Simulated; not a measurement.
**What a change of settings does to a run on YTl**

The cell is COD entry 1527195, as deposited and not checked against the literature; nothing was relaxed.

First run: DFT, r2SCAN, all-electron LAPW, scalar-relativistic.

Command: `dft run input.yaml --threads 1 --pin off --max-ram 2048MiB --backend cpu --events-out ev --progress --plain --runs-dir out` The run took 37 s on 1 thread of Arm Neoverse V2, with other jobs on the host, peak memory 0.53 GiB.

```yaml
crystal:
  lattice:
    - [3.751, 0.0, 0.0]
    - [0.0, 3.751, 0.0]
    - [0.0, 0.0, 3.751]
  atoms:
    - { symbol: "Y", position: [0.5, 0.5, 0.5] }
    - { symbol: Tl, position: [0.0, 0.0, 0.0] }
kpoints:
  mp_grid: { grid: [11, 11, 11] }
  band_path:
    path:
      - [0.0, 0.0, 0.0]
      - [0.0, 0.5, 0.0]
      - [0.5, 0.5, 0.0]
      - [0.0, 0.0, 0.0]
      - [0.5, 0.5, 0.5]
      - [0.0, 0.5, 0.0]
      - [0.5, 0.5, 0.5]
      - [0.5, 0.5, 0.0]
    npoints: 5
scf:
  occupations: { method: fermi_dirac, width: 0.08 }
hamiltonian:
  xc: r2scan
  pseudopotentials: { kind: all_electron, lapw: { basis_error: 0.00025 } }
output:
  forces: true
  stress: true
  eigenvalues: true
```

Result: converged; pressure 1.47 GPa; no gap on the k mesh; 11 SCF iterations.

Spin–orbit coupling is left out, though it moves levels of the heavy atoms by tenths of an eV or more.

A second input differs as follows:

```diff
@@ -1,7 +1,7 @@
 crystal:
   lattice:
-    - [3.751, 0.0, 0.0]
-    - [0.0, 3.751, 0.0]
-    - [0.0, 0.0, 3.751]
+    - [7.0883626, 0.0, 0.0]
+    - [0.0, 7.0883626, 0.0]
+    - [0.0, 0.0, 7.0883626]
   atoms:
     - { symbol: "Y", position: [0.5, 0.5, 0.5] }
@@ -22,4 +22,5 @@
 scf:
   occupations: { method: fermi_dirac, width: 0.08 }
+  max_iter: 100
 hamiltonian:
   xc: r2scan
```

What is wrong with it, and what does the program do?

The fault is a lattice typed in bohr. The run converged; pressure -0.85 GPa; no gap on the k mesh; 16 SCF iterations. The numbers describe a strongly squeezed or stretched cell, not the crystal at ambient pressure. The log ends:
```
  P = ⅓ Tr σ = -0.8473 GPa (-8.473 kbar)
--- Band table (eV; the first three rows and the last of 56) ---
  k-point 0: bands = ["-75.2649", "-75.2649", "-75.2649", "-46.8956", "-26.1229", "-26.1229", "-26.1229", "-13.2330", "-13.2330", "-13.2326", "-13.2326", "-13.2326", "-6.8845", "-1.3766", "0.5639", "0.5639", "0.5639", "0.5778", "0.5778", "0.7645", "0.7645", "0.7645", "2.6410", "2.6410", "2.6410"]
  k-point 1: bands = ["-75.2649", "-75.2649", "-75.2649", "-46.8956", "-26.1229", "-26.1229", "-26.1229", "-13.2330", "-13.2330", "-13.2326", "-13.2326", "-13.2326", "-6.8838", "-1.3724", "0.5353", "0.5353", "0.5482", "0.5644", "0.5799", "0.7990", "0.8064", "0.8064", "2.4386", "2.6167", "2.6167"]
  k-point 2: bands = ["-75.2649", "-75.2649", "-75.2649", "-46.8956", "-26.1229", "-26.1229", "-26.1229", "-13.2330", "-13.2330", "-13.2326", "-13.2326", "-13.2326", "-6.8819", "-1.3618", "0.4843", "0.4843", "0.5097", "0.5659", "0.5856", "0.8592", "0.8955", "0.8955", "2.0569", "2.5482", "2.5482"]
  k-point 55: bands = ["-75.2649", "-75.2649", "-75.2649", "-46.8956", "-26.1230", "-26.1230", "-26.1230", "-13.2328", "-13.2328", "-13.2327", "-13.2327", "-13.2327", "-6.8610", "-0.7952", "0.1194", "0.1194", "0.1223", "0.8329", "0.8329", "0.9460", "1.0165", "1.0165", "1.3752", "1.3752", "1.4653"]
```
